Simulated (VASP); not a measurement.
Here is a VASP 6.6.1 calculation.

The input INCAR:

```
ALGO = Normal ; EDIFF = 1E-7
EDIFFG = -0.008 ; ENCUT = 600
GGA = PS ; IBRION = 2
ISIF = 3 ; ISMEAR = 0
LASPH = True ; LCHARG = False
LREAL = False ; LWAVE = False
NELM = 100 ; NSW = 70
PREC = Accurate ; PSTRESS = 150.0
SIGMA = 0.1
```

The input KPOINTS:

```
k-points
0
Gamma
  14 14 14
```

POSCAR

```
TaRu
1.0
    3.0872638309      0.0000000000      0.0000000000
    0.0000000000      3.0872638309      0.0000000000
    0.0000000000      0.0000000000      3.0872638309
Ta Ru
1 1
Direct
    0.5000000000      0.5000000000      0.5000000000
    0.0000000000      0.0000000000      0.0000000000
```

Potentials or basis: VASP PAW PBE potentials, release 64 (Ta_pv, Ru_pv).

Run with:

```bash
$ cat potpaw_PBE.64/Ta_pv/POTCAR potpaw_PBE.64/Ru_pv/POTCAR > POTCAR
$ mpirun -np 1 vasp_std > vasp.out
```

Q: Predict the relaxed cell.

A: a = 3.089 Å, b = 3.089 Å, c = 3.089 Å, α = 90.00°, β = 90.00°, γ = 90.00°.

Q: What does it give for the space group after relaxing (to 0.05 Å)?

A: Pm-3m (No. 221).

Q: What does it give for the band gap on the k mesh?

A: None (metal or under the smearing width).

Q: Predict the relaxed volume.

A: 14.74 Å³/atom.

Step by step:
```tsv
step	energy change (eV)	largest force (eV/Å)	pressure (GPa)	volume (Å³)
1	0.0000	0.0000	15.56	29.43
2	-0.0196	0.0000	13.08	29.64
3	-0.0046	0.0000	15.01	29.47
```

Caveat: the cell is relaxed towards a set pressure, so the enthalpy falls and the energy may rise; the PAW data sets were made with another functional, which shifts forces and pressure a little. Spin-orbit coupling is left out, which matters for the levels of Ta.

The PBEsol cell relaxation behind this (2 atoms in its input) took 60 s of wall time on one MPI rank of Intel Xeon 6975P-C (Granite Rapids). The host was shared, so the time is rough.
